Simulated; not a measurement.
# ZrSeS (P3m1): single point with PBE

Aim: the single point of ZrSeS with PBE.

Program: an electronic-structure code. These are calculated values, not measurements. Logs are shortened: lines on timing, memory, paths and dates and some standing lists are left out, and cuts for length are marked.

## (1) The crystal as given

Symmetry: P3m1, No. 156, trigonal system. Conventional cell: a = 3.750 Å, b = 3.750 Å, c = 6.235 Å, α = 90.00°, β = 90.00°, γ = 120.00°. Zr (site symmetry 3m) is surrounded by 3 S at 2.57 Å and 3 Se at 2.70 Å. Se (site symmetry 3m) has 3 Zr at 2.70 Å as nearest neighbours. S (site symmetry 3m) is surrounded by 3 Zr at 2.57 Å.

The cell comes from a database or a generator and needn't be the stable form of this composition.

## (2) Single point, PBE

The input, input.yaml:

```yaml
crystal:
  lattice:
    - [3.7500238339, 0.0, 0.0]
    - [-1.8750119169, 3.2476159049, 0.0]
    - [0.0, 0.0, 6.2348208942]
  atoms:
    - { symbol: Zr, position: [0.0, 0.0, 0.01250955] }
    - { symbol: Se, position: [0.6666666667, 0.3333333333, 0.75337843] }
    - { symbol: S, position: [0.3333333333, 0.6666666667, 0.23411203] }
kpoints:
  mp_grid: { grid: [5, 5, 3] }
scf:
  occupations: { method: fermi_dirac, width: 0.03 }
hamiltonian:
  xc: pbe
  pseudopotentials: { kind: all_electron, lapw: { basis_error: 0.002 } }
output:
  forces: true
  stress: true
  eigenvalues: true
```

Potentials or basis: all-electron LAPW, scalar-relativistic.

On the command line:

```sh
> dft run input.yaml --threads 2 --pin off --max-ram 6144MiB --backend cpu --events-out ev --progress --plain --runs-dir out
```

The program printed:

```text
Warning: RAYON_NUM_THREADS=2 ignored (pool sized by the plan → 2); use --threads N
LAPW: plane waves up to 7.474 Å⁻¹, error target 2.0e-3 eV per atom; small_component_spin mean_spin; S in spheres of 1.202 Å, 14 of its electrons in bands, Dirac shells []; Se in spheres of 1.335 Å, 24 of its electrons in bands, Dirac shells []; Zr in spheres of 1.366 Å, 28 of its electrons in bands, Dirac shells [] (how accurate: hamiltonian.pseudopotentials.lapw.basis_error, Limitations)
Engine: dft, aarch64-unknown-linux-gnu
Pseudopotentials: kind: all_electron
Pseudopotential: Zr, LAPW, valence charge 28, lapw/all_electron/scalar/gaussian/Zr, Koelling and Harmon's equation, gaussian nucleus
Pseudopotential: Se, LAPW, valence charge 24, lapw/all_electron/scalar/gaussian/Se, Koelling and Harmon's equation, gaussian nucleus
Pseudopotential: S, LAPW, valence charge 14, lapw/all_electron/scalar/gaussian/S, Koelling and Harmon's equation, gaussian nucleus
Functional definition: PBE
  parameter kappa = 0.804
  parameter beta = 0.06672455060314922
  exchange = pbe_x(kappa = kappa, mu = beta*pi^2/3)
  correlation = pbe_c(beta = beta)
Crystal: 3 atoms, lattice volume = 75.932 Å³
Basis set: ecut = 212.8123681719256 eV, 549 PW (Γ), exchange–correlation at level 2
Bands: 40, of which v1, the nominal top of the filled ones, is band 33 counted from 1 (32 counted from 0)
Symmetry: 6 space group operations
Space group: P3m1 (ITA 156), of the structure as read, at distance tolerance 4.2e-5 Å
k-points: 12 of 75 (time reversal used)
Non-local potential: Zr, projectors of the file, none
Non-local potential: Se, projectors of the file, none
Non-local potential: S, projectors of the file, none
Initial density: superposition of atomic densities (chi_scale 0.1, normalization cell, long waves kept (reshape's long-wave potential 0.16 eV rms))
Initial wavefunctions: plane waves of lowest kinetic energy (no species holds an atomic orbital)
Functional: x = pbe(κ = 0.804, μ = 0.2195149727645171), c = pbe(β = 0.06672455060314922)
iter 1 solved again at ethr=2.82e-3 eV; its pass at ethr=1.00e-1 eV (dr2=1.86e0 eV) is discarded
SCF iter   1: F=—  HF=-174920.440956 eV  |F-HF|=—  |Δ(HF+E_count)|=         —  Δρ=3.97e-2  dr2=1.86e0  ethr=2.82e-3  ⟨swp⟩=2.0  Hψ=3092  notcnv=0
preconditioner: auto → Resta (q_TF=auto, 2.665 Å⁻¹)  ε∞=4.1  [insulator: Δε(μ)=1.449 eV  Ē_g=9.699 eV  σ=0.030 eV  W_gap=1.00  n_scr=22 (ndim 8)  ℏωp=17.0 eV  f_vac=0.164  D(μ)=0.00/eV (n_scr^D=0)  ε∞_Penn≈4.1]
SCF iter   2: F=—  HF=-174919.842108 eV  |F-HF|=—  |Δ(HF+E_count)|=   5.99e-1  Δρ=1.58e-2  dr2=4.13e-1  ethr=2.82e-3  ⟨swp⟩=2.0  Hψ=1499  notcnv=0
SCF iter   3: F=—  HF=-174919.801277 eV  |F-HF|=—  |Δ(HF+E_count)|=   4.08e-2  Δρ=1.09e-2  dr2=1.44e-1  ethr=6.26e-4  ⟨swp⟩=2.8  Hψ=1494  notcnv=0
iter 4 solved again at ethr=1.21e-5 eV; its pass at ethr=2.19e-4 eV (dr2=8.00e-3 eV) is discarded
SCF iter   4: F=—  HF=-174919.791265 eV  |F-HF|=—  |Δ(HF+E_count)|=         —  Δρ=2.24e-3  dr2=7.99e-3  ethr=1.21e-5  ⟨swp⟩=2.0  Hψ=2458  notcnv=0
the basis was enlarged: its passes take 126.9 KiB over the memory plan, 2 of 2 planned eigensolver slots
SCF iter   5: F=—  HF=-174919.794823 eV  |F-HF|=—  |Δ(HF+E_count)|=   3.56e-3  Δρ=8.92e-4  dr2=1.47e-3  ethr=1.21e-5  ⟨swp⟩=2.2  Hψ=1495  notcnv=0
SCF iter   6: F=—  HF=-174919.794726 eV  |F-HF|=—  |Δ(HF+E_count)|=   9.63e-5  Δρ=4.16e-4  dr2=1.77e-4  ethr=2.23e-6  ⟨swp⟩=2.0  Hψ=1429  notcnv=0
SCF iter   7: F=—  HF=-174919.795034 eV  |F-HF|=—  |Δ(HF+E_count)|=   3.08e-4  Δρ=1.16e-4  dr2=2.13e-5  ethr=2.69e-7  ⟨swp⟩=3.0  Hψ=1499  notcnv=0
SCF iter   8: F=—  HF=-174919.795078 eV  |F-HF|=—  |Δ(HF+E_count)|=   4.44e-5  Δρ=3.40e-5  dr2=1.65e-6  ethr=3.23e-8  ⟨swp⟩=3.0  Hψ=1511  notcnv=0
SCF iter   9: F=—  HF=-174919.795082 eV  |F-HF|=—  |Δ(HF+E_count)|=   3.56e-6  Δρ=1.09e-5  dr2=1.48e-7  ethr=2.50e-9  ⟨swp⟩=3.0  Hψ=1503  notcnv=0
iter 10 did not close the SCF: its close was put off for a basis of augmented plane waves that was refined there (scf_convergence_deferred on its scf_iter line)
SCF iter  10: F=-174919.795082 eV  HF=-174919.795082 eV  |F-HF|=4.34e-8  |Δ(HF+E_count)|=   3.18e-7  Δρ=4.76e-6  dr2=2.81e-8  ethr=2.24e-10  ⟨swp⟩=3.0  Hψ=1501  notcnv=0
SCF iter  11: F=—  HF=-174919.795186 eV  |F-HF|=—  |Δ(HF+E_count)|=         —  Δρ=1.74e-5  dr2=4.28e-7  ethr=4.26e-11  ⟨swp⟩=3.0  Hψ=1502  notcnv=0
the basis was enlarged: its passes take 154.2 KiB over the memory plan, 2 of 2 planned eigensolver slots
SCF iter  12: F=—  HF=-174919.795177 eV  |F-HF|=—  |Δ(HF+E_count)|=   8.91e-6  Δρ=1.83e-5  dr2=4.65e-7  ethr=4.26e-11  ⟨swp⟩=3.7  Hψ=1593  notcnv=0
SCF iter  13: F=-174919.795177 eV  HF=-174919.795177 eV  |F-HF|=6.48e-8  |Δ(HF+E_count)|=   3.86e-7  Δρ=4.07e-6  dr2=1.36e-8  ethr=4.26e-11  ⟨swp⟩=3.0  Hψ=1524  notcnv=0
SCF 1 converged in 13 iterations: F = -174919.795177 eV  dr2 = 1.36e-8
SCF converged after 13 iterations
Free energy (F): -174919.795177 eV
Harris-Foulkes:  -174919.795177 eV  (|F-HF|=6.48e-8)
Internal energy: -174919.795177 eV  (E = F + TS)
E sigma→0 (E₀):  -174919.795177 eV
Entropy (-TS):   -0.000000 eV (-0.000 meV/atom)
Fermi energy:    8.703744 eV
--- Per-component energies (eV) ---
  E_band       = -6421.428710
  E_kinetic    = 179757.387960
  E_xc         = -6204.704584
  E_electrostatic = -348472.478553  (all electrons and nuclei)
  E_smearing   = -0.000000  (= −TS)
  E_closure    = 0.000000  (closes the sum)
  E_atoms      = -174900.565989  (free atoms, spherical and without spin; not in F)
  Σ components = -174919.795177   (vs F -174919.795177, Δ=0.00e0)
  Basis errors (estimates in eV, not in F): energy 7.4e-4 per atom: plane waves 6.3e-4 (3.7e-4 summed), levels above the bands 3.0e-115, relativity 9.2e-8, radial functions 1.1e-4, core shells 1.3e-6; eigenvalues (radial functions only) 3.7e-6; not estimated: angular momenta, meshes, grids; target (lapw.basis_error) 2.0e-3; muffin-tin radii S 1.202 Å, Se 1.335 Å, Zr 1.366 Å
--- Forces (eV/Å), atoms counted from 1 ---
  atom   1  Zr     0.00000000    -0.00000000     0.08200505
  atom   2  Se     0.00000000     0.00000000    -0.09935236
  atom   3  S     -0.00000000     0.00000000     0.01730626
  max |Σ_I F_I| component: 4.10e-5 eV/Å
--- Stress (GPa, compression-positive) ---
        0.474896      -0.000000       0.000000
       -0.000000       0.474896       0.000000
        0.000000       0.000000       1.127926
  P = ⅓ Tr σ = 0.6926 GPa (6.926 kbar)
--- Band table (eV; the first three rows and the last of 12) ---
  k-point 0: bands = ["-303.9745", "-303.9745", "-303.9745", "-198.4986", "-196.4463", "-161.1448", "-161.1445", "-161.1445", "-161.1246", "-161.1246", "-141.2219", "-141.2134", "-141.2134", "-137.9669", "-137.9669", "-137.9635", "-40.9772", "-38.1885", "-38.1885", "-38.1823", "-38.1823", "-38.1802", "-19.0280", "-18.8997", "-18.8997", "-4.5515", "-3.3070", "3.9194", "5.4512", "5.4512", "8.1339", "8.3472", "8.3472", "9.5932", "9.5932", "10.2951", "12.9544", "12.9544", "13.3438", "13.9031"]
  k-point 1: bands = ["-303.9745", "-303.9745", "-303.9745", "-198.4986", "-196.4463", "-161.1448", "-161.1445", "-161.1445", "-161.1246", "-161.1246", "-141.2219", "-141.2134", "-141.2134", "-137.9669", "-137.9669", "-137.9635", "-40.9772", "-38.1885", "-38.1885", "-38.1823", "-38.1823", "-38.1802", "-19.0282", "-18.8997", "-18.8997", "-4.4241", "-3.4991", "4.4881", "5.4695", "5.4695", "6.9868", "8.2715", "8.2715", "9.5779", "9.5779", "10.5722", "13.1605", "13.1605", "13.9636", "14.7023"]
  k-point 2: bands = ["-303.9745", "-303.9745", "-303.9745", "-198.4986", "-196.4463", "-161.1448", "-161.1445", "-161.1445", "-161.1246", "-161.1246", "-141.2219", "-141.2134", "-141.2134", "-137.9669", "-137.9669", "-137.9635", "-40.9727", "-38.1884", "-38.1882", "-38.1823", "-38.1822", "-38.1800", "-19.0122", "-18.9723", "-18.9154", "-4.2055", "-3.3532", "4.4040", "5.1133", "5.6213", "6.4007", "7.5713", "8.0248", "9.5660", "10.4776", "10.7479", "12.5562", "12.9269", "14.8759", "15.7457"]
  k-point 11: bands = ["-303.9745", "-303.9745", "-303.9745", "-198.4986", "-196.4463", "-161.1448", "-161.1445", "-161.1445", "-161.1246", "-161.1246", "-141.2219", "-141.2134", "-141.2134", "-137.9669", "-137.9669", "-137.9635", "-40.9632", "-38.1882", "-38.1872", "-38.1823", "-38.1820", "-38.1797", "-19.0818", "-18.9909", "-18.9771", "-3.5382", "-3.2498", "4.2342", "4.8827", "5.6073", "6.0550", "6.3471", "6.8663", "9.8714", "10.9786", "11.1506", "12.7918", "13.7623", "15.1978", "16.0677"]
```

Wall time 8.1 s (2 threads of Arm Neoverse V2, shared host); peak memory 0.29 GiB.

What came out:

* Free energy: -174919.7952 eV
* Pressure: 0.7 GPa
* Largest force: 0.099 eV/Å
* Band gap on the k mesh: 0.74 eV, indirect (least direct gap 1.25 eV)

Forces on the atoms (eV/Å):
```
Zr   0.000  0.000  0.082
Se   0.000  0.000 -0.099
S    0.000  0.000  0.017
```

Caveat: an odd mesh through Γ misses points on the zone boundary, where band edges often lie; this functional lacks dispersion, which binds the layers, so the pressure and a relaxed spacing across them are unreliable.
